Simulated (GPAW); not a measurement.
# GaSe (P6_3/mmc) in GPAW: convergence with convergence criteria

Aim: find how far convergence criteria must go before the results for GaSe settle, at LDA. This setting moves, with any that are tied to it; all else stays.

Program: GPAW 26.7.0. These are calculated values, not measurements. Logs are shortened: lines on timing, memory, paths and dates and some standing lists are left out, and cuts for length are marked. The log counts tension as positive stress, the text compression.

### 1 The structure

Symmetry: P6_3/mmc, No. 194, hexagonal system. Conventional cell: a = 3.742 Å, b = 3.742 Å, c = 15.919 Å, α = 90.00°, β = 90.00°, γ = 120.00°. Se (site symmetry 3m) has 3 Ga at 2.48 Å as nearest neighbours. Ga (site symmetry 3m) is surrounded by 1 Ga at 2.32 Å and 3 Se at 2.48 Å.

### 2 With convergence criteria density=0.001 energy=0.01 eigenstates=0.0001

run.py reads:

```python
from ase.dft.bandgap import bandgap
from ase.io import read, write
from ase.units import GPa
from gpaw import GPAW, PW

atoms = read('POSCAR')

calc = GPAW(mode=PW(600),
            xc='LDA',
            kpts={'size': (5, 5, 1), 'gamma': True},
            occupations={'name': 'fermi-dirac', 'width': 0.05},
            nbands=35,
            convergence={'density': 0.001, 'energy': 0.01, 'eigenstates': 0.0001},
            maxiter=100,
            txt='gpaw.txt')
atoms.calc = calc
energy = atoms.get_potential_energy()
forces = atoms.get_forces()
stress = atoms.get_stress()
calc.write('gs.gpw')
write('result.traj', atoms)
print(f'Energy: {energy:.6f} eV')
print('Forces (eV/A):')
print(forces.round(4))
print('Stress (GPa):', (stress / GPa).round(3))
print('Fermi level:', round(calc.get_fermi_level(), 4), 'eV')
print(f'Gap: {bandgap(calc)[0]:.4f} eV, direct: {bandgap(calc, direct=True)[0]:.4f} eV')
```

POSCAR reads:

```
GaSe
1.0
    3.7420000000      0.0000000000      0.0000000000
   -1.8710000000      3.2406670610      0.0000000000
    0.0000000000      0.0000000000     15.9190000000
Se Ga
4 4
Direct
    0.6666666667      0.3333333333      0.4000000000
    0.3333333333      0.6666666667      0.9000000000
    0.6666666667      0.3333333333      0.1000000000
    0.3333333333      0.6666666667      0.6000000000
    0.6666666667      0.3333333333      0.8230000000
    0.3333333333      0.6666666667      0.3230000000
    0.6666666667      0.3333333333      0.6770000000
    0.3333333333      0.6666666667      0.1770000000
```

Potentials or basis: the program's PAW data sets (release 1.2.1) made for this functional, pw.

Started as:

```bash
$ OMP_NUM_THREADS=1 python run.py
```

Run time: 15 s. Hardware: 1 thread of Intel Xeon Platinum 8488C (Sapphire Rapids), shared host; peak memory 0.24 GiB.

Results:

| Property | Result |
| --- | --- |
| Free energy | -35.1495 eV |
| Pressure | -1.1 GPa |
| Largest force | 1.261 eV/Å |
| Band gap on the k mesh | 1.00 eV, direct |

### 3 With convergence criteria default

Changes to run.py since step 2:

```diff
@@ -12,3 +12,2 @@
             nbands=35,
-            convergence={'density': 0.001, 'energy': 0.01, 'eigenstates': 0.0001},
             maxiter=100,
```

POSCAR is that of step 2.

Potentials or basis: the program's PAW data sets (release 1.2.1) made for this functional, pw.

Started as:

```bash
$ OMP_NUM_THREADS=1 python run.py
```

Wall time 18 s (1 thread of Intel Xeon Platinum 8488C (Sapphire Rapids), shared host); peak memory 0.24 GiB.

The run converged. Its results:

| Item | Value |
| --- | --- |
| Free energy | -35.1495 eV |
| Pressure | -1.1 GPa |
| Largest force | 1.260 eV/Å |
| Band gap on the k mesh | 1.00 eV, direct |

### 4 With convergence criteria density=1e-05 energy=1e-05

Changes to run.py since step 3:

```diff
@@ -12,2 +12,3 @@
             nbands=35,
+            convergence={'density': 1e-05, 'energy': 1e-05},
             maxiter=100,
```

POSCAR is that of step 3.

Started as:

```bash
$ OMP_NUM_THREADS=1 python run.py
```

It took 23 s on 1 thread of Intel Xeon Platinum 8488C (Sapphire Rapids), shared host; peak memory 0.24 GiB.

Results (log left out):

```yaml
Free_energy: -35.1495 eV
Pressure: -1.1 GPa
Largest_force: 1.260 eV/Å
Band_gap_on_the_k_mesh: 1.00 eV, direct
```

### 5 With convergence criteria density=1e-05 forces=0.0001

Changes to run.py since step 4:

```diff
@@ -12,3 +12,3 @@
             nbands=35,
-            convergence={'density': 1e-05, 'energy': 1e-05},
+            convergence={'density': 1e-05, 'forces': 0.0001},
             maxiter=100,
```

POSCAR is that of step 4.

Started as:

```bash
$ OMP_NUM_THREADS=1 python run.py
```

It took 23 s on 1 thread of Intel Xeon Platinum 8488C (Sapphire Rapids), shared host; peak memory 0.24 GiB.

The run converged. Its results:

- Free energy: -35.1495 eV
- Pressure: -1.1 GPa
- Largest force: 1.260 eV/Å
- Band gap on the k mesh: 1.00 eV, direct

### 6 With convergence criteria density=1e-06 energy=1e-06 eigenstates=1e-10

Changes to run.py since step 5:

```diff
@@ -12,3 +12,3 @@
             nbands=35,
-            convergence={'density': 1e-05, 'forces': 0.0001},
+            convergence={'density': 1e-06, 'energy': 1e-06, 'eigenstates': 1e-10},
             maxiter=100,
```

POSCAR is that of step 5.

Potentials or basis: the program's PAW data sets (release 1.2.1) made for this functional, pw.

Started as:

```bash
$ OMP_NUM_THREADS=1 python run.py
```

gpaw.txt:

```text
__  _  _
 | _ |_)|_||  |
 |__||  | ||/\| - 26.7.0

Input parameters:
  mode=PW(ecut=600.0),
  convergence={'density': 1e-06, 'energy': 1e-06, 'eigenstates': 1e-10},
  kpts=MonkhorstPack(size=(5, 5, 1), gamma=True),
  maxiter=100,
  nbands=35,
  occupations=Occupations(name='fermi-dirac', width=0.05),
  xc=XC(name='LDA')

Diagonalizing LCAO Hamiltonian
Converting LCAO to pw mode

        Se

           Ga

           Ga
        Se

           Se
        Ga

        Ga

           Se

Atoms  # Å, Bohr magnetons
|   | symbol |         x |        y |         z |    initial magnetic moments |
|---|--------|-----------|----------|-----------|-----------------------------|
| 0 |     Se |  1.871000 | 1.080222 |  6.367600 | ( 0.0000,  0.0000,  0.0000) |
| 1 |     Se | -0.000000 | 2.160445 | 14.327100 | ( 0.0000,  0.0000,  0.0000) |
| 2 |     Se |  1.871000 | 1.080222 |  1.591900 | ( 0.0000,  0.0000,  0.0000) |
| 3 |     Se | -0.000000 | 2.160445 |  9.551400 | ( 0.0000,  0.0000,  0.0000) |
| 4 |     Ga |  1.871000 | 1.080222 | 13.101337 | ( 0.0000,  0.0000,  0.0000) |
| 5 |     Ga | -0.000000 | 2.160445 |  5.141837 | ( 0.0000,  0.0000,  0.0000) |
| 6 |     Ga |  1.871000 | 1.080222 | 10.777163 | ( 0.0000,  0.0000,  0.0000) |
| 7 |     Ga | -0.000000 | 2.160445 |  2.817663 | ( 0.0000,  0.0000,  0.0000) |

Unit cell  # Å
| periodic |         x |        y |         z |   lengths |     angles |
|----------|-----------|----------|-----------|-----------|------------|
|      yes |  3.742000 | 0.000000 |  0.000000 |  3.742000 |  90.000000 |
|      yes | -1.871000 | 3.240667 |  0.000000 |  3.742000 |  90.000000 |
|      yes |  0.000000 | 0.000000 | 15.919000 | 15.919000 | 120.000000 |

Number of symmetries: 12
Symmetry operations  # r_c * U_cc + t_c -> r_c
|    | kind |            matrix            |
|----|------|------------------------------|
|  0 |  σ   |  1, 1, 0,  0,-1, 0,  0, 0, 1 |
|  1 |  S6  |  1, 1, 0, -1, 0, 0,  0, 0,-1 |
|  2 |  E   |  1, 0, 0,  0, 1, 0,  0, 0, 1 |
|  3 |  C2  |  1, 0, 0, -1,-1, 0,  0, 0,-1 |
|  4 |  C2  |  0, 1, 0,  1, 0, 0,  0, 0,-1 |
|  5 |  C3  |  0, 1, 0, -1,-1, 0,  0, 0, 1 |
|  6 |  S6  |  0,-1, 0,  1, 1, 0,  0, 0,-1 |
|  7 |  σ   |  0,-1, 0, -1, 0, 0,  0, 0, 1 |
|  8 |  σ   | -1, 0, 0,  1, 1, 0,  0, 0, 1 |
|  9 |  i   | -1, 0, 0,  0,-1, 0,  0, 0,-1 |
| 10 |  C3  | -1,-1, 0,  1, 0, 0,  0, 0, 1 |
| 11 |  C2  | -1,-1, 0,  0, 1, 0,  0, 0,-1 |

BZ-sampling:
  Number of BZ points: 25
  Number of IBZ points: 5

  Monkhorst-Pack size: [5, 5, 1]
  Monkhorst-Pack shift: [0, 0, 0]

K-points  # in reciprocal-cell coordinates
|   |                                coordinates |     weight |
|---|--------------------------------------------|------------|
| 0 | (  0.00000000,   0.00000000,   0.00000000) | 0.04000000 |
| 1 | (  0.20000000,   0.00000000,   0.00000000) | 0.24000000 |
| 2 | (  0.40000000,  -0.20000000,   0.00000000) | 0.24000000 |
| 3 | (  0.40000000,   0.00000000,   0.00000000) | 0.24000000 |
| 4 | (  0.40000000,   0.40000000,   0.00000000) | 0.24000000 |

Plane wave coefficients: 6487
Cutoff: 600.0 eV

Spin-components: 1 (collinear spins)
Bands:           35
Projectors:      40
Spin-degeneracy: 2
Datatype:        complex128

Parallelization:
  kpt:    1
  domain: 1
  band:   1

Density:
  Valence electrons: 36.0
  Components: 1
  Grid points: [24 24 90]
  Charge: 0.0  # |e|

Potential:
  Grid points: [24 24 90]

species:
  Se:
    name:    Selenium
    Z:       34.0
    valence: 6
    core:    28
    charge:  0.0  # [|e|]
    compensation charges:
      type: gauss
      rc: 0.27  # [Å]
      lmax: 2
    cutoffs:
      filter: 1.77  # [Å]
      core: 2.67  # [Å]
    projectors
    | kind |    occ | energy [eV] | rcut [Å] |
    |------|--------|-------------|----------|
    |   4s |  2.000 |     -17.472 |    0.847 |
    |   4p |  4.000 |      -6.656 |    1.005 |
    |    s |        |       9.739 |    0.847 |
    |    p |        |      20.555 |    1.005 |
    |    d |        |       0.000 |    0.847 |

    Using partial waves for Se as LCAO basis

  Ga:
    name:    Gallium
    Z:       31.0
    valence: 3
    core:    28
    charge:  0.0  # [|e|]
    compensation charges:
      type: gauss
      rc: 0.37  # [Å]
      lmax: 2
    cutoffs:
      filter: 2.06  # [Å]
      core: 4.17  # [Å]
    projectors
    | kind |    occ | energy [eV] | rcut [Å] |
    |------|--------|-------------|----------|
    |   4s |  2.000 |      -9.167 |    1.164 |
    |   4p |  1.000 |      -2.734 |    1.164 |
    |    s |        |      18.045 |    1.164 |
    |    p |        |      24.478 |    1.164 |
    |    d |        |       0.000 |    1.164 |

    Using partial waves for Ga as LCAO basis

Reference energy: -475300.918973  # eV

eigensolver:
  PPCG
  Converge bands: occupied
  niter=2

density mixing:
  MSR1-Mixer
  Pratt-step length: 0.05
  Maximum mixing coefficient: 0.75
  Old densities: 10
  SVD Regularization: 0.005
  Good broyden scale: 1.0
  Trust region scale: 1.0
  Backstep threshold: 4.0
  History deletion threshold: 6.0
  Fourier metric: weight=20.0, sigma=0.015

occupation numbers:
  Fermi-Dirac:
    width: 0.0500  # eV

poisson solver:
  ecut: 4800.0  # eV

xc functional:
  name: None

convergence criteria:
- Maximum integral of absolute [dens]ity change: 1e-06 electrons / valence electron
- Maximum [total energy] change in last 3 cyles: 1e-06 eV / valence electron
- Maximum integral of absolute [eigenst]ate change: 1e-10 eV^2 / valence electron
maximum number of iterations: 100

SCF iterations
|iter     | |      energy | eigst |  dens |
|---------|-|-------------|-------|-------|
|iter:   1| |  -35.524339 | -0.04 |       |
|iter:   2| |  -35.522387 | -2.13 | -1.00 |
|iter:   3| |  -35.531113 | -1.88 | -1.03 |
|iter:   4| |  -35.256085 | -1.95 | -1.30 |
|iter:   5| |  -35.169380 | -2.81 | -1.54 |
|iter:   6| |  -35.157784 | -3.71 | -1.98 |
|iter:   7| |  -35.149541 | -4.43 | -2.15 |
|iter:   8| |  -35.149531 | -5.66 | -2.91 |
|iter:   9| |  -35.149532c| -6.74 | -3.61 |
|iter:  10| |  -35.149532c| -7.53 | -4.20 |
|iter:  11| |  -35.149532c| -8.51 | -5.15 |
|iter:  12| |  -35.149532c| -9.28 | -5.69 |
|iter:  13| |  -35.149532c|-10.27c| -6.10c|

Converged in 13 steps
Energy contributions relative to reference atoms: (reference = -475300.918973)

Energy contributions:
  Kinetic:          85.618314
  Coulomb:         -77.495429
  Zero:              0.126933
  External:          0.000000
  Xc:              -43.399349
  Entropy:          -0.000004
  Spinorbit:         0.000000
  ----------------------------
  Free energy:     -35.149535
  Extrapolated:    -35.149532

dipole moment: (-0.000027, -0.000047, -0.000233)  # |e|*Ang

Fermi level: 4.883
Eigenvalues  # (at kpt = [0.000, 0.000, 0.000])
| band index |      eig [eV] | occ [0-2] |
|------------|---------------|-----------|
|          0 |        -9.779 |     2.000 |
|        ... |               |           |
|         10 |         3.189 |     2.000 |
|         11 |         3.324 |     2.000 |
|         12 |         3.324 |     2.000 |
|         13 |         3.331 |     2.000 |
|         14 |         3.331 |     2.000 |
|         15 |         3.474 |     2.000 |
[... 8 lines left out ...]
|         24 |         8.406 |     0.000 |
|         25 |         8.406 |     0.000 |
|        ... |               |           |
|         34 |        13.195 |     0.000 |

Gap: 1.004 eV
Transition (v -> c):
  (s=0, k=0, n=17, [0.00, 0.00, 0.00]) -> (s=0, k=0, n=18, [0.00, 0.00, 0.00])
No difference between direct/indirect transitions

Forces  # eV/Ang
|        x |        y |        z |
|----------|----------|----------|
| -0.00000 |  0.00000 | -0.51065 |  # Se   0
| -0.00000 |  0.00000 | -0.51068 |  # Se   1
|  0.00000 |  0.00000 |  0.51068 |  # Se   2
| -0.00000 |  0.00000 |  0.51065 |  # Se   3
|  0.00000 | -0.00000 |  1.26020 |  # Ga   4
|  0.00000 | -0.00000 |  1.26020 |  # Ga   5
| -0.00000 |  0.00000 | -1.26020 |  # Ga   6
|  0.00000 |  0.00000 | -1.26020 |  # Ga   7

Stress tensor  # eV/Ang^3
|        x |        y |         z |
|----------|----------|-----------|
| 0.012379 | 0.000000 |  0.000000 |
| 0.000000 | 0.012379 |  0.000000 |
| 0.000000 | 0.000000 | -0.003766 |

# Writing to gs.gpw (mode='')
```

stdout:

```text
Energy: -35.149532 eV
Forces (eV/A):
[[-0.      0.     -0.5107]
 [-0.      0.     -0.5107]
 [ 0.      0.      0.5107]
 [-0.      0.      0.5107]
 [ 0.     -0.      1.2602]
 [ 0.     -0.      1.2602]
 [-0.      0.     -1.2602]
 [ 0.      0.     -1.2602]]
Stress (GPa): [ 1.983  1.983 -0.603  0.     0.     0.   ]
Fermi level: 4.8832 eV
Gap: 1.0043 eV, direct: 1.0043 eV
```

Run time: 23 s. Hardware: 1 thread of Intel Xeon Platinum 8488C (Sapphire Rapids), shared host; peak memory 0.24 GiB.

Results:

```
Free energy            : -35.1495 eV
Pressure               : -1.1 GPa
Largest force          : 1.260 eV/Å
Band gap on the k mesh : 1.00 eV, direct
```

### 7 Summary

```csv
convergence criteria,"energy less the tightest run, at zero smearing (meV/atom)",SCF cycles,CPU time (s),peak memory (GiB)
density=0.001 energy=0.01 eigenstates=0.0001,0.00,9,15,0.24
default,0.00,10,18,0.24
density=1e-05 energy=1e-05,0.00,11,23,0.24
density=1e-05 forces=0.0001,0.00,13,23,0.24
density=1e-06 energy=1e-06 eigenstates=1e-10,0.00,13,23,0.24
```

Against the tightest run, the energy stays within 1 meV/atom from density=0.001 energy=0.01 eigenstates=0.0001 on. The tightest run that finished is the yardstick and may itself not be fully converged.

Caveats: an odd mesh through Γ misses points on the zone boundary, where band edges often lie; forces of over 1 eV/Å show positions far from the minimum, so gaps and moduli don't describe the material at rest.
